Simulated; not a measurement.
Geometry optimisation: input, command and trajectory.

```yaml
crystal:
  lattice:
    - [3.273351709, 3.273351709, 0.0]
    - [-3.273351709, 3.273351709, 0.0]
    - [0.0, 0.0, 6.5467034179]
  atoms:
    - { symbol: Ta, position: [0.5, 0.0, 0.25] }
    - { symbol: Ta, position: [0.0, 0.5, 0.75] }
    - { symbol: Ta, position: [0.5, 0.0, 0.75] }
    - { symbol: Ta, position: [0.0, 0.5, 0.25] }
    - { symbol: Ta, position: [0.0, 0.0, 0.5] }
    - { symbol: Ta, position: [0.5, 0.5, 0.0] }
    - { symbol: Mo, position: [0.5, 0.5, 0.5] }
    - { symbol: Mo, position: [0.0, 0.0, 0.0] }
basis:
  ecutwfc: 420
kpoints:
  mp_grid: { grid: [8, 8, 6] }
hamiltonian:
  xc: pbe
scf:
  occupations: { method: gaussian, width: 0.1 }
output:
  forces: true
  stress: true
  eigenvalues: true
relax:
  adjacent_minimum: "off"
  f_tol: 0.015
  max_steps: 60
  cell: { stress_tol: 0.15 }
```

```bash
dft run input.yaml --threads 1 --pin off --max-ram 2560MiB --backend cpu --events-out ev --progress --plain --runs-dir out
```

Method: DFT PBE, scalar-relativistic, plane waves, PAW.

Of 4 frames 3 are shown, positions in Å and forces in eV/Å; the SCF threshold varies from step to step. Steps run on the plane waves of an earlier cell, with a Pulay correction in the pressure. The basis is chosen afresh for the last frame, the zero of the energies, and at times for earlier ones too; energy and pressure step there, also at an unchanged geometry. The mark taken_back stands on steps that the optimiser undid.

```xyz
8
Lattice="3.2734 3.2734 0.0000 -3.2734 3.2734 0.0000 0.0000 0.0000 6.5467" Properties=species:S:1:pos:R:3:forces:R:3 pbc="T T T" step=1 free_energy_over_end_meV_per_atom=0.01 pressure_GPa=-0.15
Ta    1.6367    1.6367    1.6367    0.0000    0.0000    0.0000
Ta   -1.6367    1.6367    4.9100    0.0000    0.0000    0.0000
Ta    1.6367    1.6367    4.9100    0.0000    0.0000    0.0000
Ta   -1.6367    1.6367    1.6367    0.0000    0.0000    0.0000
Ta    0.0000    0.0000    3.2734    0.0000    0.0000    0.0000
Ta    0.0000    3.2734    0.0000    0.0000    0.0000    0.0000
Mo    0.0000    3.2734    3.2734    0.0000    0.0000    0.0000
Mo    0.0000    0.0000    0.0000    0.0000    0.0000    0.0000
8
Lattice="3.2726 3.2726 0.0000 -3.2726 3.2726 0.0000 0.0000 0.0000 6.5286" Properties=species:S:1:pos:R:3:forces:R:3 pbc="T T T" step=2 free_energy_over_end_meV_per_atom=0.07 pressure_GPa=0.53 taken_back
Ta    1.6363    1.6363    1.6322    0.0000    0.0000    0.0000
Ta   -1.6363    1.6363    4.8965    0.0000    0.0000    0.0000
Ta    1.6363    1.6363    4.8965    0.0000    0.0000    0.0000
Ta   -1.6363    1.6363    1.6322    0.0000    0.0000    0.0000
Ta    0.0000    0.0000    3.2643    0.0000    0.0000    0.0000
Ta    0.0000    3.2726    0.0000    0.0000    0.0000    0.0000
Mo    0.0000    3.2726    3.2643    0.0000    0.0000    0.0000
Mo    0.0000    0.0000    0.0000    0.0000    0.0000    0.0000
8
Lattice="3.2736 3.2736 0.0000 -3.2736 3.2736 0.0000 0.0000 0.0000 6.5411" Properties=species:S:1:pos:R:3:forces:R:3 pbc="T T T" step=4 free_energy_over_end_meV_per_atom=0.00 pressure_GPa=-0.01
Ta    1.6368    1.6368    1.6353    0.0000    0.0000    0.0000
Ta   -1.6368    1.6368    4.9059    0.0000    0.0000    0.0000
Ta    1.6368    1.6368    4.9059    0.0000    0.0000    0.0000
Ta   -1.6368    1.6368    1.6353    0.0000    0.0000    0.0000
Ta    0.0000    0.0000    3.2706    0.0000    0.0000    0.0000
Ta    0.0000    3.2736    0.0000    0.0000    0.0000    0.0000
Mo    0.0000    3.2736    3.2706    0.0000    0.0000    0.0000
Mo    0.0000    0.0000    0.0000    0.0000    0.0000    0.0000
```

Time: 2 min on 1 thread of Arm Neoverse V2 (shared host), peak memory 0.65 GiB.

Spin–orbit coupling is left out, which can shift energies with elements as heavy as these.